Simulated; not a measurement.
# MnRh (Pm-3m): free moments

The calculation used an electronic-structure code, DFT, PBE, all-electron LAPW, scalar-relativistic.

Command: `dft run input.yaml --threads 1 --pin off --max-ram 3072MiB --backend cpu --events-out ev --progress --plain --runs-dir out`

```yaml
crystal:
  lattice:
    - [3.044, 0.0, 0.0]
    - [0.0, 3.044, 0.0]
    - [0.0, 0.0, 3.044]
  atoms:
    - { symbol: Mn, position: [0.0, 0.0, 0.0], spin: 3.5 }
    - { symbol: Rh, position: [0.5, 0.5, 0.5], spin: 0.5 }
magnetization:
  spin_polarized: true
kpoints:
  mp_grid: { grid: [13, 13, 13] }
scf:
  occupations: { method: fermi_dirac, width: 0.05 }
  lower_state_search: "off"
hamiltonian:
  xc: pbe
  pseudopotentials: { kind: all_electron, lapw: { basis_error: 0.001 } }
output:
  forces: true
  stress: true
  eigenvalues: false
  populations: true
  dos: { projected: true, de: 0.1, e_range: [-8, 5] }
```

Output:

```
settings of this run that can trade accuracy for cost: output.eigenvalues: false. Do not mix this run's numbers with those of runs without the same settings; the input reference describes each key
Mn: projections on atomic orbitals take those of the free atom 1s2 2s2 2p6 3s2 3p6 3d5 4s2, of charge +0.00 (hamiltonian.pseudopotentials.projection_atoms)
Rh: projections on atomic orbitals take those of the free atom 1s2 2s2 2p6 3s2 3p6 3d10 4s2 4p6 4d8 5s1, of charge +0.00 (hamiltonian.pseudopotentials.projection_atoms)
LAPW: plane waves up to 8.526 Å⁻¹, error target 1.0e-3 eV per atom; small_component_spin mean_spin; Mn in spheres of 1.292 Å, 15 of its electrons in bands, Dirac shells []; Rh in spheres of 1.344 Å, 27 of its electrons in bands, Dirac shells [] (how accurate: hamiltonian.pseudopotentials.lapw.basis_error, Limitations)
Engine: dft
Pseudopotentials: kind: all_electron
Pseudopotential: Mn, LAPW, valence charge 15, lapw/all_electron/scalar/gaussian/Mn, Koelling and Harmon's equation, gaussian nucleus
Pseudopotential: Rh, LAPW, valence charge 27, lapw/all_electron/scalar/gaussian/Rh, Koelling and Harmon's equation, gaussian nucleus
Functional definition: PBE
  parameter kappa = 0.804
  parameter beta = 0.06672455060314922
  exchange = pbe_x(kappa = kappa, mu = beta*pi^2/3)
  correlation = pbe_c(beta = beta)
Crystal: 2 atoms, lattice volume = 28.206 Å³
Basis set: ecut = 276.946453620705 eV, 305 PW (Γ), exchange–correlation at level 2
Bands: 28, of which v1, the nominal top of the filled ones, is band 21 counted from 1 (20 counted from 0)
Symmetry: 48 space group operations
Space group: Pm-3m (ITA 221), of the structure as read, at distance tolerance 3.0e-5 Å
Magnetic group: BNS 221.92 (UNI 1594), of the structure as read, at distance tolerance 3.0e-5 Å
k-points: 84 of 2197
Non-local potential: Mn, projectors of the file, none
Non-local potential: Rh, projectors of the file, none
Initial density: superposition of atomic densities (chi_scale 0.1, normalization cell)
Starting moments: Σ|m| = 4 μB on 2 of 2 sites
Initial wavefunctions: plane waves of lowest kinetic energy (no species holds an atomic orbital)
Functional: x = pbe(κ = 0.804, μ = 0.2195149727645171), c = pbe(β = 0.06672455060314922)
iter 1 solved again at ethr=1.11e-2 eV; its pass at ethr=1.00e-1 eV (dr2=4.66e0 eV) is discarded
SCF iter   1: F=—  HF=-161717.011977 eV  |F-HF|=—  |Δ(HF+E_count)|=         —  Δρ=5.77e-2 (↑4.42e-2 ↓5.77e-2)  dr2=4.67e0  dr2_m=3.01e-2  M=3.551 μB ∫|m|=3.564 μB  β_m=0.30  ethr=1.11e-2  ⟨swp⟩=2.0  Hψ=31142  notcnv=0
preconditioner: auto → none  [metal: Δε(μ)=0.003 eV  Ē_g=8.609 eV  σ=0.050 eV  W_gap=0.01  n_scr=6 (ndim 8)  ℏωp=28.0 eV  f_vac=0.000  D(μ)=2.79/eV (n_scr^D=32)  sad-step TF]
SCF iter   2: F=—  HF=-161718.346188 eV  |F-HF|=—  |Δ(HF+E_count)|=    1.33e0  Δρ=6.45e-2 (↑6.45e-2 ↓5.81e-2)  dr2=6.84e0  dr2_m=4.88e-2  M=3.247 μB ∫|m|=3.261 μB  β_m=0.30  ethr=1.11e-2  ⟨swp⟩=2.0  Hψ=13445  notcnv=0
iter 3 solved again at ethr=2.08e-5 eV; its pass at ethr=1.11e-2 eV (dr2=8.74e-3 eV) is discarded
SCF iter   3: F=—  HF=-161715.657925 eV  |F-HF|=—  |Δ(HF+E_count)|=    2.69e0  Δρ=1.36e-2 (↑9.00e-3 ↓1.36e-2)  dr2=8.73e-3  dr2_m=3.13e-2  M=4.025 μB ∫|m|=4.046 μB  β_m=1.00  ethr=2.08e-5  ⟨swp⟩=2.0  Hψ=23254  notcnv=0  defer=1
SCF iter   4: F=—  HF=-161715.757113 eV  |F-HF|=—  |Δ(HF+E_count)|=         —  Δρ=5.11e-3 (↑1.85e-3 ↓5.11e-3)  dr2=6.54e-3  dr2_m=1.98e-3  M=4.085 μB ∫|m|=4.137 μB  β_m=1.00  ethr=2.08e-5  ⟨swp⟩=3.0  Hψ=14697  notcnv=0
the basis was enlarged: its passes take 1.2 MiB over the memory plan, 2 of 2 planned eigensolver slots
SCF iter   5: F=—  HF=-161715.764849 eV  |F-HF|=—  |Δ(HF+E_count)|=   7.74e-3  Δρ=1.33e-3 (↑4.00e-4 ↓1.33e-3)  dr2=8.13e-4  dr2_m=6.51e-5  M=4.086 μB ∫|m|=4.153 μB  β_m=0.30  ethr=1.56e-5  ⟨swp⟩=2.2  Hψ=13225  notcnv=0
Mixer restart at iter 5: flushing history
spin-set hold released at iteration 5 (site moments contracting): the magnetisation degrees of freedom join the quasi-Newton model from the next iteration; the mixer history was flushed
SCF iter   6: F=—  HF=-161715.764551 eV  |F-HF|=—  |Δ(HF+E_count)|=   2.98e-4  Δρ=8.79e-4 (↑8.54e-4 ↓8.79e-4)  dr2=7.12e-4  dr2_m=7.02e-5  M=4.096 μB ∫|m|=4.163 μB  β_m=0.31  ethr=1.94e-6  ⟨swp⟩=2.0  Hψ=13158  notcnv=0
SCF iter   7: F=—  HF=-161715.764915 eV  |F-HF|=—  |Δ(HF+E_count)|=   3.64e-4  Δρ=1.53e-3 (↑7.61e-4 ↓1.53e-3)  dr2=2.49e-3  dr2_m=6.07e-5  M=4.094 μB ∫|m|=4.161 μB  β_m=0.18  ethr=1.69e-6  ⟨swp⟩=2.0  Hψ=13160  notcnv=0
SCF iter   8: F=—  HF=-161715.764430 eV  |F-HF|=—  |Δ(HF+E_count)|=   4.85e-4  Δρ=4.13e-4 (↑3.43e-4 ↓4.13e-4)  dr2=1.93e-5  dr2_m=2.88e-5  M=4.096 μB ∫|m|=4.165 μB  β_m=0.17  ethr=1.69e-6  ⟨swp⟩=2.0  Hψ=13010  notcnv=0
SCF iter   9: F=—  HF=-161715.764535 eV  |F-HF|=—  |Δ(HF+E_count)|=   1.05e-4  Δρ=2.24e-4 (↑1.28e-4 ↓2.24e-4)  dr2=3.46e-6  dr2_m=6.74e-6  M=4.095 μB ∫|m|=4.166 μB  β_m=0.40  ethr=4.59e-8  ⟨swp⟩=2.8  Hψ=13515  notcnv=0
SCF iter  10: F=—  HF=-161715.764578 eV  |F-HF|=—  |Δ(HF+E_count)|=   4.32e-5  Δρ=3.89e-5 (↑3.89e-5 ↓3.46e-5)  dr2=1.33e-6  dr2_m=1.77e-7  M=4.096 μB ∫|m|=4.168 μB  β_m=0.66  ethr=8.25e-9  ⟨swp⟩=3.0  Hψ=14441  notcnv=0
SCF iter  11: F=—  HF=-161715.764579 eV  |F-HF|=—  |Δ(HF+E_count)|=   1.12e-6  Δρ=1.10e-5 (↑7.96e-6 ↓1.10e-5)  dr2=6.73e-8  dr2_m=1.27e-8  M=4.096 μB ∫|m|=4.168 μB  β_m=0.83  ethr=3.17e-9  ⟨swp⟩=2.8  Hψ=13298  notcnv=0
SCF iter  12: F=-161715.764579 eV  HF=-161715.764579 eV  |F-HF|=1.81e-8  |Δ(HF+E_count)|=   9.00e-8  Δρ=3.97e-6 (↑8.78e-7 ↓3.97e-6)  dr2=5.65e-9  dr2_m=1.23e-9  M=4.096 μB ∫|m|=4.168 μB  ethr=1.60e-10  ⟨swp⟩=3.0  Hψ=13728  notcnv=0
SCF 1 converged in 12 iterations: F = -161715.764579 eV  dr2 = 5.65e-9
SCF converged after 12 iterations
Magnetization: 4.0958 μB (23.0479 up, 18.9521 down)
Absolute magnetization: 4.1684 μB (∫|ρ↑−ρ↓|)
Spin contamination: 0.1215 ħ² per cell (⟨S²⟩ above its minimum at these occupations)
Per-site moments (μB) at R_I (Å): [(3.540275761816064, 1.2918889704326115), (0.5354430096445171, 1.344292319405057)]
Free energy (F): -161715.764579 eV
Harris-Foulkes:  -161715.764579 eV  (|F-HF|=1.81e-8)
Internal energy: -161715.751976 eV  (E = F + TS)
E sigma→0 (E₀):  -161715.758278 eV
Entropy (-TS):   -0.012603 eV (-6.302 meV/atom)
Fermi energy:    19.537735 eV
--- Per-component energies (eV) ---
  E_band       = -3063.063939
  E_kinetic    = 167547.488286
  E_xc         = -5205.403752
  E_electrostatic = -324057.836510  (all electrons and nuclei)
  E_smearing   = -0.012603  (= −TS)
  E_closure    = 0.000000  (closes the sum)
  E_atoms      = -161698.762906  (free atoms, spherical and without spin; not in F)
  Σ components = -161715.764579   (vs F -161715.764579, Δ=0.00e0)
  Basis errors (estimates in eV, not in F): energy 2.9e-4 per atom: plane waves 2.3e-4 (1.2e-4 summed), levels above the bands 4.5e-86, relativity 3.6e-8, radial functions 5.4e-5, core shells 3.1e-7; eigenvalues (radial functions only) 1.6e-6; not estimated: angular momenta, meshes, grids; target (lapw.basis_error) 1.0e-3; muffin-tin radii Mn 1.292 Å, Rh 1.344 Å
--- Forces (eV/Å), atoms counted from 1 ---
  atom   1  Mn    -0.00000000     0.00000000    -0.00000000
  atom   2  Rh     0.00000000    -0.00000000     0.00000000
  max |Σ_I F_I| component: 6.31e-30 eV/Å
--- Stress (GPa, compression-positive) ---
       -2.017463       0.000000       0.000000
        0.000000      -2.017463       0.000000
        0.000000       0.000000      -2.017463
  P = ⅓ Tr σ = -2.0175 GPa (-20.175 kbar)
--- Band table (eV; the first three rows and the last of 168) ---
  k-point 0 ↑: bands = ["-276.9243", "-276.9243", "-276.8619", "-276.8619", "-276.8619", "-61.3643", "-58.9446", "-30.0790", "-30.0790", "-30.0790", "-26.7860", "-26.7860", "-26.7860", "11.7049", "14.2982", "14.2982", "16.9139", "16.9139", "16.9139", "18.4119", "18.4119", "19.8132", "19.8132", "19.8132", "28.0949", "28.0949", "28.0949", "35.2125"]
  k-point 1 ↑: bands = ["-276.9243", "-276.9243", "-276.8619", "-276.8619", "-276.8619", "-61.3640", "-58.9443", "-30.0811", "-30.0784", "-30.0784", "-26.7928", "-26.7861", "-26.7861", "11.8194", "14.3504", "14.3662", "16.9129", "16.9129", "16.9505", "18.3464", "18.4377", "19.6759", "19.6759", "19.7679", "27.4884", "28.3583", "28.3583", "35.1040"]
  k-point 2 ↑: bands = ["-276.9243", "-276.9243", "-276.8619", "-276.8619", "-276.8619", "-61.3632", "-58.9435", "-30.0872", "-30.0767", "-30.0767", "-26.8115", "-26.7862", "-26.7862", "12.1546", "14.5050", "14.5568", "16.9152", "16.9152", "17.0587", "18.1546", "18.5124", "19.3179", "19.3179", "19.6358", "26.1045", "29.0917", "29.0917", "34.8159"]
  k-point 83 ↓: bands = ["-276.8061", "-276.8061", "-276.8061", "-276.7676", "-276.7676", "-58.4702", "-57.5111", "-26.4508", "-26.4285", "-26.4285", "-26.3397", "-26.3397", "-26.3172", "15.8299", "15.8827", "15.8827", "18.6707", "18.6707", "18.6993", "20.0444", "20.0444", "22.2072", "22.2072", "27.4980", "28.3489", "28.3489", "28.7344", "29.8241"]
--- Löwdin populations: 2 sites ---
  site symbol       q [e]    m [muB]
     0     Mn     24.4471     3.6607
     1     Rh     45.2748     0.4738
  spilling = 0.003973 (of n_electrons = 70.000000)
settings of this run that can trade accuracy for cost: output.eigenvalues: false. Do not mix this run's numbers with those of runs without the same settings; the input reference describes each key
```

populations.tsv:

```
# site	symbol	l	j	q_up	q_dn
# orbitals = lowdin
# n_electrons = 70.000000
# spilling = 0.003973
# projection_atom_Mn: 1s2 2s2 2p6 3s2 3p6 3d5 4s2
# projection_atom_Rh: 1s2 2s2 2p6 3s2 3p6 3d10 4s2 4p6 4d8 5s1
0	Mn	0_1S	-	0.999992	0.999993
0	Mn	0_2S	-	0.999585	0.999619
0	Mn	0_3S	-	0.989611	0.990638
0	Mn	0_4S	-	0.444873	0.444775
0	Mn	1_2P	-	2.999995	2.999996
0	Mn	1_3P	-	2.998829	2.998691
0	Mn	2_3D	-	4.621026	0.959477
1	Rh	0_1S	-	0.999999	0.999999
1	Rh	0_2S	-	0.999958	0.999956
1	Rh	0_3S	-	0.999315	0.999276
1	Rh	0_4S	-	0.988470	0.987761
1	Rh	0_5S	-	0.426092	0.475135
1	Rh	1_2P	-	3.000000	3.000000
1	Rh	1_3P	-	2.999988	2.999981
1	Rh	1_4P	-	2.998220	2.996957
1	Rh	2_3D	-	4.999998	4.999996
1	Rh	2_4D	-	4.462281	3.941412
```

Site moments (μB): Mn1 3.54, Rh2 0.54. Cell moment 4.10 μB.

The magnetic group in the log treats spin as a scalar label, without spin–orbit coupling.

The runs typed with the search for lower states off end where their start leads. The magnetic state is the one that this cell and start allow. It needn't be the compound's measured order, which may need a larger cell or be absent.

It took 99 s on 1 thread of Arm Neoverse N1, with other jobs on the host, peak memory 0.6 GiB.
